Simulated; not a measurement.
# Si$_{2}$Ni: clamped-ion strain scan

These are results of DFT PBEsol, scalar-relativistic, plane waves, PAW, not measurements. The runs took a 420 eV cutoff, a Γ-centred 16×16×16 mesh and Gaussian smearing (0.15 eV). No spin polarisation. A magnetic state may lie lower. Energies are free energies at this smearing, counted from the undisturbed cell; pressure is positive in compression.

The starting cell (relaxed at this level; with this scan's settings it stands at -0.1 GPa):

```
Si Ni
1.0
     0.00000    2.69570    2.69570
     2.69570    0.00000    2.69570
     2.69570    2.69570    0.00000
Si Ni
2 1
Direct
  0.25000 0.25000 0.25000
  0.75000 0.75000 0.75000
  0.00000 0.00000 0.00000
```

The cell is strained by ε times the Voigt pattern (1, -1, 0, 0, 0, 0) (xx, yy, zz, yz, xz, xy; engineering shear) with fractional coordinates fixed. The cell is metallic on the mesh throughout.

```
      ε  ΔE (meV/atom)
-0.0200            1.8
-0.0100            0.4
 0.0000            0.0
 0.0025            0.0
 0.0050            0.1
 0.0075            0.2
 0.0125            0.7
 0.0150            1.0
 0.0175            1.4
```

Predict the stress summed along the pattern (GPa, tension positive) at each point.

```tsv
ε	stress summed along the pattern (GPa, tension positive)
-0.0200	-2.28
-0.0100	-1.09
0.0000	0.00
0.0025	0.27
0.0050	0.54
0.0075	0.81
0.0125	1.37
0.0150	1.66
0.0175	1.97
```

Cost: 9 runs of about 3.1 core-minutes in all, on Intel Xeon Platinum 8259CL (Skylake/Cascade Lake) (shared hosts).